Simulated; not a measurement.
# Ti3AlN: equation of state with PBE

Crystal: Ti3AlN.

```
CELL_PARAMETERS angstrom
4.11701 0.00000 0.00000
0.00000 4.11701 0.00000
0.00000 0.00000 4.11701
ATOMIC_POSITIONS crystal
Ti 0.00000 0.50000 0.50000
Ti 0.50000 0.50000 0.00000
Ti 0.50000 0.00000 0.50000
Al 0.00000 0.00000 0.00000
N 0.50000 0.50000 0.50000
```

The cell comes from a database or a generator and needn't be the stable form of this composition.

```
Program             : unnamed code
Task                : equation of state
Functional          : PBE
Potentials or basis : built-in PAW
Cutoff              : 420 eV
Density cutoff      : 1680 eV
k mesh              : 7 × 7 × 7
Occupations         : fermi-dirac, width 0.05 eV
Spin                : no spin polarisation
```

```yaml
Equilibrium_volume: 14.06 Å³/atom
Bulk_modulus: 162 GPa
Pressure_derivative_of_the_bulk_modulus: 4.1
```

Energy against volume, from the lowest point:
```tsv
volume (Å³/atom)	energy (meV/atom)
13.119	35.14
13.398	16.55
13.677	5.06
13.956	0.00
14.236	0.74
14.515	6.73
14.794	17.46
```

All runs of the series together: 14 s on 2 threads of Intel(R) Xeon(R) Processor @ 2.70GHz, with other jobs on the host.
